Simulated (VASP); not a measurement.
The system is CaClF.

```
Ca Cl F
1.0
     3.87647    0.00000    0.00000
     0.00000    3.87647    0.00000
     0.00000    0.00000    6.84262
Ca Cl F
2 2 2
Direct
  0.00000 0.50000 0.80483
  0.50000 0.00000 0.19517
  0.50000 0.00000 0.64510
  0.00000 0.50000 0.35490
  0.50000 0.50000 0.00000
  0.00000 0.00000 0.00000
```

The cell comes from a database or a generator and needn't be the stable form of this composition.

| Property | Result |
| --- | --- |
| Program | VASP 6.6.1 |
| Task | relaxation of cell and atoms |
| Functional | PBE |
| Potentials or basis | VASP PAW PBE potentials, release 64 (Ca_sv, Cl, F) |
| Cutoff | 600 eV |
| k mesh | 6 × 6 × 4 |
| Occupations | gaussian, width 0.02 eV |
| Spin | no spin polarisation |

At the start: pressure 2.0 GPa; volume 17.14 Å³/atom.

Question: Where does the relaxation end?

Answer: Over 7 steps the energy falls by 3.3 meV/atom and the volume is 17.68 Å³/atom (+3.2 %); space group P4/nmm (No. 129, to 0.05 Å).

The path:
```tsv
step	energy change (eV)	largest force (eV/Å)	pressure (GPa)	volume (Å³)
1	0.0000	0.0663	1.96	102.82
2	-0.0191	0.0732	-0.03	105.98
3	-0.0191	0.0685	0.03	105.91
4	-0.0195	0.0390	0.02	105.98
5	-0.0196	0.0138	0.02	106.04
6	-0.0195	0.0357	0.03	106.16
7	-0.0197	0.0074	0.02	106.07
```

Final structure:
```
Ca Cl F
1.0
     3.91779    0.00000    0.00000
     0.00000    3.91779    0.00000
     0.00000    0.00000    6.91056
Ca Cl F
2 2 2
Direct
  0.00000 0.50000 0.80551
  0.50000 0.00000 0.19449
  0.50000 0.00000 0.64433
  0.00000 0.50000 0.35567
  0.50000 0.50000 0.00000
  0.00000 0.00000 0.00000
```

Time and hardware: the PBE cell relaxation behind this (6 atoms in its input) needed 3.4 min (wall time) on one MPI rank of Intel Xeon 6975P-C (Granite Rapids). Command: `mpirun -np 1 vasp_std > vasp.out`. The host was shared with other jobs.
